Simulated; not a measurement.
Input and command of a calculation (plane waves; scalar-relativistic PAW potentials unless the input names others):

```yaml
crystal:
  lattice:
    - [3.5931084559, 0.0, 0.0]
    - [0.0, 3.8235432412, 0.0]
    - [0.0, 0.0, 8.9330769589]
  atoms:
    - { symbol: Ti, position: [0.0, 0.5, 0.1056647955], spin: 0.78 }
    - { symbol: Ti, position: [0.5, 0.0, 0.8943352045], spin: 0.78 }
    - { symbol: Br, position: [0.5, 0.5, 0.3160463216] }
    - { symbol: Br, position: [0.0, 0.0, 0.6839536784] }
    - { symbol: O, position: [0.5, 0.5, 0.9547921352] }
    - { symbol: O, position: [0.0, 0.0, 0.0452078648] }
basis:
  ecutwfc: 420
kpoints:
  mp_grid: { grid: [1, 1, 1] }
hamiltonian:
  xc: pbe
  dispersion: d3bj
  hubbard: { sites: [{ species: Ti, l: d, u_eff: 4.0 }] }
scf:
  occupations: { method: gaussian, width: 0.02 }
  max_iter: 50
output:
  forces: true
  eigenvalues: true
  stress: true
magnetization:
  spin_polarized: true
```

```bash
dft run input.yaml --threads 2 --pin off --max-ram 5120MiB --backend cpu --events-out ev --progress --plain --runs-dir out
```

Abridged log:
```
Basis set: ecut = 420 eV, 2377 PW (Γ), exchange–correlation on 50×54×120 points (8 copies of the dense FFT grid, shifted against one another)
Bands: 32, of which v1, the nominal top of the filled ones, is band 25 counted from 1 (24 counted from 0)
Symmetry: 8 space group operations
k-points: 1
SCF iter   1: F=—  HF=-11696.466853 eV  |F-HF|=—  |Δ(HF+E_count)|=         —  Δρ=2.86e-2 (↑2.86e-2 ↓2.39e-2) dr2=3.81e0  dr2_m=2.49e-1  M=2.000 μB ∫|m|=2.474 μB  β_m=1.00  ethr=3.10e-3  ⟨swp⟩=6.0  Hψ=288  notcnv=0
spin=Collinear: Resta preconditioning applied to the charge; magnetization (m = ρ↑ − ρ↓) channel mixes plain (no charge-response kernel on spin).
SCF iter   2: F=—  HF=-11696.545458 eV  |F-HF|=—  |Δ(HF+E_count)|=   7.86e-2  Δρ=1.59e-2 (↑1.59e-2 ↓1.53e-2) dr2=1.73e0  dr2_m=2.47e-3  M=2.000 μB ∫|m|=2.485 μB  β_m=0.30  ethr=3.10e-3  ⟨swp⟩=2.0  Hψ=91  notcnv=0  defer=3
SCF iter   3: F=—  HF=-11696.528124 eV  |F-HF|=—  |Δ(HF+E_count)|=   1.73e-2  Δρ=8.11e-3 (↑8.11e-3 ↓6.75e-3) dr2=2.29e-1  dr2_m=4.16e-3  M=2.000 μB ∫|m|=2.418 μB  β_m=0.30  ethr=3.10e-3  ⟨swp⟩=2.0  Hψ=97  notcnv=0  defer=3
SCF iter   4: F=—  HF=-11696.629726 eV  |F-HF|=—  |Δ(HF+E_count)|=   1.02e-1  Δρ=2.84e-3 (↑2.84e-3 ↓2.72e-3) dr2=3.68e-2  dr2_m=2.15e-3  M=2.000 μB ∫|m|=2.399 μB  β_m=0.30  ethr=4.58e-4  ⟨swp⟩=2.0  Hψ=113  notcnv=0  defer=4
SCF iter   5: F=—  HF=-11696.688668 eV  |F-HF|=—  |Δ(HF+E_count)|=   5.89e-2  Δρ=2.22e-3 (↑2.22e-3 ↓2.16e-3) dr2=1.41e-2  dr2_m=1.52e-3  M=2.000 μB ∫|m|=2.393 μB  β_m=1.00  ethr=7.36e-5  ⟨swp⟩=2.0  Hψ=95  notcnv=0  defer=4
SCF iter   6: F=—  HF=-11696.720721 eV  |F-HF|=—  |Δ(HF+E_count)|=   3.21e-2  Δρ=1.91e-3 (↑1.91e-3 ↓1.15e-3) dr2=8.57e-3  dr2_m=6.06e-4  M=2.000 μB ∫|m|=2.392 μB  β_m=1.00  ethr=2.81e-5  ⟨swp⟩=2.0  Hψ=93  notcnv=0  defer=4
SCF iter   7: F=—  HF=-11696.742974 eV  |F-HF|=—  |Δ(HF+E_count)|=   2.23e-2  Δρ=1.64e-3 (↑1.64e-3 ↓1.17e-3) dr2=7.87e-3  dr2_m=1.55e-4  M=2.000 μB ∫|m|=2.368 μB  β_m=0.30  ethr=1.71e-5  ⟨swp⟩=2.5  Hψ=151  notcnv=0  defer=4
SCF iter   8: F=—  HF=-11696.754880 eV  |F-HF|=—  |Δ(HF+E_count)|=   1.19e-2  Δρ=5.15e-3 (↑5.15e-3 ↓4.13e-4) dr2=2.85e-2  dr2_m=7.05e-3  M=2.000 μB ∫|m|=2.451 μB  β_m=1.00  ethr=1.57e-5  ⟨swp⟩=2.0  Hψ=104  notcnv=0  defer=4
   ...
SCF iter  11: F=—  HF=-11698.394304 eV  |F-HF|=—  |Δ(HF+E_count)|=   3.12e-7  Δρ=3.74e-6 (↑3.36e-6 ↓3.74e-6) dr2=5.21e-8  dr2_m=5.22e-10  M=2.000 μB ∫|m|=2.219 μB  ethr=2.00e-10  ⟨swp⟩=2.0  Hψ=188  notcnv=0
SCF iter  12: F=-11698.394304 eV  HF=-11698.394304 eV  |F-HF|=3.05e-9  |Δ(HF+E_count)|=   6.56e-9  Δρ=8.26e-7 (↑8.26e-7 ↓4.91e-7) dr2=3.68e-9  dr2_m=1.17e-10  M=2.000 μB ∫|m|=2.219 μB  ethr=1.13e-10  ⟨swp⟩=1.0  Hψ=162  notcnv=0
SCF iter  13: F=-11698.394304 eV  HF=-11698.394304 eV  |F-HF|=3.00e-9  |Δ(HF+E_count)|=  1.82e-11  Δρ=8.23e-7 (↑8.23e-7 ↓4.92e-7) dr2=3.63e-9  dr2_m=1.16e-10  M=2.000 μB ∫|m|=2.219 μB  ethr=7.35e-12  ⟨swp⟩=1.5  Hψ=199  notcnv=0
SCF 2 converged in 13 iterations: F = -11698.394304 eV  dr2 = 3.63e-9
Initial wavefunctions: those read from a saved state, or passed on in memory by an earlier step or the calling program
SCF iter   1: F=—  HF=-11698.394304 eV  |F-HF|=—  |Δ(HF+E_count)|=         —  Δρ=8.21e-7 (↑8.21e-7 ↓4.87e-7) dr2=3.61e-9  dr2_m=1.17e-10  M=2.000 μB ∫|m|=2.219 μB  β_m=0.30  ethr=7.25e-12  ⟨swp⟩=8.5  Hψ=291  notcnv=0
spin=Collinear: Resta preconditioning applied to the charge; magnetization (m = ρ↑ − ρ↓) channel mixes plain (no charge-response kernel on spin).
SCF iter   2: F=-11698.394304 eV  HF=-11698.394304 eV  |F-HF|=5.62e-10  |Δ(HF+E_count)|=  3.44e-10  Δρ=4.87e-7 (↑4.87e-7 ↓2.57e-7) dr2=9.41e-10  dr2_m=8.40e-11  M=2.000 μB ∫|m|=2.219 μB  ethr=7.22e-12  ⟨swp⟩=4.0  Hψ=122  notcnv=0
SCF 3 converged in 2 iterations: F = -11698.394304 eV  dr2 = 9.41e-10
Symmetry: 2 space group operations
SCF iter   1: F=—  HF=-11698.394304 eV  |F-HF|=—  |Δ(HF+E_count)|=         —  Δρ=4.83e-7 (↑4.83e-7 ↓2.60e-7) dr2=9.34e-10  dr2_m=8.69e-11  M=2.000 μB ∫|m|=2.219 μB  ethr=2.94e-11  ⟨swp⟩=1.0  Hψ=764  notcnv=0
spin=Collinear: Resta preconditioning applied to the charge; magnetization (m = ρ↑ − ρ↓) channel mixes plain (no charge-response kernel on spin).
SCF iter   2: F=—  HF=-11698.394304 eV  |F-HF|=—  |Δ(HF+E_count)|=   2.31e-8  Δρ=7.25e-6 (↑7.25e-6 ↓6.23e-6) dr2=6.38e-7  dr2_m=5.10e-9  M=2.000 μB ∫|m|=2.219 μB  ethr=2.00e-6  ⟨swp⟩=1.0  Hψ=215  notcnv=0
SCF iter   3: F=-11698.394304 eV  HF=-11698.394304 eV  |F-HF|=5.20e-9  |Δ(HF+E_count)|=   3.90e-8  Δρ=1.19e-6 (↑1.01e-6 ↓1.19e-6) dr2=7.80e-9  dr2_m=4.58e-10  M=2.000 μB ∫|m|=2.219 μB  ethr=2.00e-10  ⟨swp⟩=1.0  Hψ=136  notcnv=0
an SCF along what the orbitals of the run's state read of its open shells (or to have them read: on a GPU, or by another smearing), with 6 of the crystal's symmetry operations given up, reached no lower state that the run goes on to. This is no proof of a minimum
WARN: an SCF from antiferromagnetic starting moments (-1.00, 1.00, 0.00, 0.00, 0.00, 0.00 Bohr magnetons, atom by atom) was not made, by what the run has read of turns of its moments that order reads lower: the deck asks for what bars it, or types moments that do (magnetization.spin_polarized, in the input reference, names some of the keys), or the run goes by scf.lower_state_search: light, the default, which as a rule tries one only behind a close that has lost an order of both signs, or on which an open d or half-filled 4f shell of a PAW file has lost a moment that was set nearer to Hund's t ...
SCF converged after 2 iterations
Stability not told: the SCF's own minimisation came to no verdict on its close; the lowest value that the minimisation read is 3.5e-2 (residual 9.7e-4): no lower mode is shown, and none is ruled out
Magnetization: 2.0000 μB (26.0000 up, 24.0000 down)
Absolute magnetization: 2.2091 μB (∫|ρ↑−ρ↓|, with the PAW one-centre terms)
Spin contamination: 0.0097 ħ² per cell (⟨S²⟩ above its minimum at these occupations)
Per-site moments (μB) at R_I (Å): [(0.66697770, 0.81946864), (0.66697770, 0.81946864), (-0.02226463, 1.07246667), (-0.02226463, 1.07246667), (-0.00264368, 0.81946864), (-0.00264368, 0.81946864)]
Free energy (F): -11698.394304 eV
Harris-Foulkes:  -11698.394304 eV  (|F-HF|=5.62e-10)
Internal energy: -11698.394304 eV  (E = F + TS)
E sigma→0 (E₀):  -11698.394304 eV
Fermi energy:    6.386105 eV
  E_disp       = -1.498296  (pairwise vdW)
--- Forces (eV/Å), atoms counted from 1 ---
  atom   1  Ti     0.00000000     0.00000000     5.26902554
  atom   2  Ti     0.00000000     0.00000000    -5.26902554
  atom   3  Br     0.00000000     0.00000000    -1.10310325
  atom   4  Br     0.00000000     0.00000000     1.10310325
  atom   5  O      0.00000000     0.00000000     4.18776044
  atom   6  O      0.00000000     0.00000000    -4.18776044
--- Stress (GPa, compression-positive) ---
        8.825383       0.000000       0.000000
        0.000000      12.726355       0.000000
        0.000000       0.000000       1.680609
  P = ⅓ Tr σ = 7.7441 GPa (77.441 kbar)
Occupation matrices written to <dir>
```

Problem. Find the fault.

Solution. The fault is one k-point for a small cell (kpoints.mp_grid.grid: [8, 8, 4] → [1, 1, 1], the first being the value of the sound run). Setting it back cures it. The run converged all the same, with an energy at zero smearing 1.1 eV/atom above the reference's, pressure 7.74 GPa, largest force 5.269 eV/Å, gap on the mesh 3.04 eV, so convergence alone doesn't show that an input is right. A reference run on usual settings, whose relaxation ended at this geometry, converged, and the end of its own relaxation has pressure -1.04 GPa, largest force 0.005 eV/Å, gap on the mesh 2.27 eV (its cell was held, or driven to that pressure on purpose).

The run took 9.2 s on 2 threads of Arm Neoverse V2 (shared host), peak memory 0.34 GiB.